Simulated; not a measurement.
## WC, one cell by several methods

```
CELL_PARAMETERS angstrom
2.90050 0.00000 0.00000
-1.45025 2.51191 0.00000
0.00000 0.00000 2.82900
ATOMIC_POSITIONS crystal
W 0.00000 0.00000 0.00000
C 0.66667 0.33333 0.50000
```

Atoms are numbered in the order listed.

The cell comes from COD entry 2102244, which wasn't checked; take it as a given geometry.

Spin–orbit coupling is left out, though it moves levels of the heavy atoms by tenths of an eV or more.

Methods: DFT, r2SCAN, PAW with the program's default frozen-core files, scalar-relativistic; DFT, r2SCAN, all-electron LAPW, scalar-relativistic.

For PAW: a Γ-centred 14×14×13 k mesh, Fermi–Dirac smearing of 0.05 eV, cutoff 500 eV, no spin polarisation; the PAW files were made with PBE, and the program remakes their frozen cores for this functional. LAPW targets a basis error of 0.5 meV/atom. The runs share mesh, smearing and spin set-up. Plane-wave (PAW) pressures include the program's estimate of the Pulay term.

Stress and pressure are positive in compression.

Levels count from the Fermi level.

```csv
quantity,PAW,LAPW
pressure (GPa),4.34,4.42
stress xx (GPa),4.43,4.50
stress zz (GPa),4.17,4.25
highest filled level at L (eV),-4.372,-4.370
lowest empty level at L (eV),0.257,0.256
highest filled level at H (eV),-0.724,-0.722
lowest empty level at H (eV),4.622,4.624
highest filled level at Γ (eV),-3.512,-3.510
lowest empty level at Γ (eV),0.107,0.107
```

PAW's pressure differs from the LAPW value by -0.07 GPa.

Of two timed runs behind this (inputs of 2 atoms), the shorter took 19 s of wall time and the longer 1.9 min, on one thread (processor not recorded). The program was a development build.
